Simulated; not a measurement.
All numbers below come from DFT PBE, scalar-relativistic, plane waves, PAW. All cells share a 420 eV cutoff and Γ-centred k meshes spaced at most about 0.3 Å⁻¹ (about 0.25 or finer for metals, 2π included). Spin is collinear.

Temperature and zero-point effects are left out.

Two relaxed structures of FeNi3:

A. (parallel moments up to 2.8 μB)

```yaml
crystal:
  lattice:
    - [-1.77064, 1.77064, 3.54445]
    - [1.77064, -1.77064, 3.54445]
    - [1.77064, 1.77064, -3.54445]
  atoms:
    - { symbol: Fe, position: [0.00000, 0.00000, 0.00000] }
    - { symbol: Ni, position: [0.50000, 0.50000, 0.00000] }
    - { symbol: Ni, position: [0.75000, 0.25000, 0.50000] }
    - { symbol: Ni, position: [0.25000, 0.75000, 0.50000] }
```

B. (parallel moments up to 2.9 μB)

```yaml
crystal:
  lattice:
    - [3.54369, 0.00000, 0.00000]
    - [0.00000, 3.54369, 0.00000]
    - [0.00000, 0.00000, 3.54369]
  atoms:
    - { symbol: Fe, position: [0.00000, 0.00000, 0.00000] }
    - { symbol: Ni, position: [0.00000, 0.50000, 0.50000] }
    - { symbol: Ni, position: [0.50000, 0.00000, 0.50000] }
    - { symbol: Ni, position: [0.50000, 0.50000, 0.00000] }
```

Question: Which placement of the atoms is lower in energy, and by how much?

Answer: B is lower, by 17 meV/atom. The two share one framework of sites and differ in which element sits where. A has the TiAl3 (D0_22) type, space group I4/mmm (No. 139), 11.1 Å³/atom and no gap on its mesh; B has the Cu3Au (L1_2) type, space group Pm-3m (No. 221), 11.1 Å³/atom and no gap. Counting all near atoms (those within 1.25 times the shortest distance at each site), A and B both have Fe 12, Ni 12. In A, Fe has 12 Ni at 2.50–2.51 Å; Ni on a site of symmetry 4/mmm has 4 Fe at 2.50 Å and 8 Ni at 2.51 Å; around Ni on a site of symmetry -4m2 lie 8 Ni at 2.50–2.51 Å and 4 Fe at 2.51 Å. In B, around Fe lie 12 Ni at 2.51 Å; Ni has 4 Fe at 2.51 Å and 8 Ni at 2.51 Å. Origin: A, reached from a Materials Project cell; B, reached from a cell as deposited in COD, among other starts. Shaken at random and relaxed again, A came back. Checks on A: no imaginary mode at Γ (other wave vectors untested). Checks on B: no imaginary mode at Γ (other wave vectors untested).

The k mesh leaves some 4 meV/atom of noise in the energy of each metallic cell. Another magnetic order may lie lower.
